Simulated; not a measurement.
## Ideal shear of a crystal plane in InGaAs2

Theory: DFT r2SCAN, scalar-relativistic, plane waves, PAW. The runs took a 500 eV cutoff, a Γ-centred 8×8×3 mesh and Gaussian smearing (0.03 eV). No spin polarisation. Energies are free energies at this smearing, counted from the undisturbed cell; pressure is positive in compression.

Reference structure (relaxed at this level; it needn't be the usual structure):

```
In Ga As
1.0
    -4.15328    0.00000    0.00000
     0.00000   -4.15328    0.00000
     0.00000    0.00000   11.84461
In Ga As
2 2 4
Direct
  0.00000 0.00000 0.06745
  0.00000 0.00000 0.56745
  0.50000 0.50000 0.81745
  0.50000 0.50000 0.31745
  0.50000 0.00000 0.20239
  0.50000 0.00000 0.70239
  0.00000 0.50000 0.93251
  0.00000 0.50000 0.43251
```

The cut lies on the cell's a–b face, a (0 0 1) plane (indices in the standard cell, whose axes needn't be the Cartesian ones shown) of area 17.25 Å², between layers 1.60 Å apart. Vector c is tilted by f times 1·a + 0·b (length 4.153 Å) with the atoms' Cartesian places fixed: one unrelaxed fault a cell. The traction is dγ/du, the slope of γ against the slip u in Å. Some rows repeat others by symmetry and weren't run.

| f | γ (mJ/m²) | traction (GPa) |
| --- | --- | --- |
| 0.0000 | 0 | 0.0 |
| 0.1000 | 91 | 4.5 |
| 0.2000 | 394 | 10.1 |
| 0.3000 | 919 | 14.6 |
| 0.4000 | 1493 | 10.8 |
| 0.5000 | 1741 | 0.0 |
| 0.6000 | 1493 | -10.8 |
| 0.7000 | 919 | -14.6 |
| 0.8000 | 394 | -10.1 |
| 0.9000 | 91 | -4.5 |

Problem. Read off the first barrier and the stress needed to climb it, and compare with Frenkel's sinusoid.

Solution. The first sampled maximum lies at f = 0.500, a slip of 2.08 Å, with γ ≈ 1741 mJ/m², which stands in for the unstable fault energy γ_us, and the steepest sampled slope before it is 14.6 GPa. A sinusoid γ = γ_us sin²(πu/λ) with its maximum there has λ = 4.15 Å and a largest slope πγ_us/λ = 13.2 GPa (1 mJ/m² per Å = 0.01 GPa).

Problem. Is there a metastable fault on this line?

Solution. Apart from points where γ returns to about zero, no local minimum shows among the samples, so at this sampling the line offers no fault for a dislocation to split on; a fault can still lie off the line.

The cut is rigid; relaxing the faces lowers these energies and usually the stresses.

The gap closes along the scan, which can put kinks into the curve.

Cost: 6 runs of about 10 core-minutes in all, on Intel Xeon Platinum 8488C (Sapphire Rapids) (shared hosts).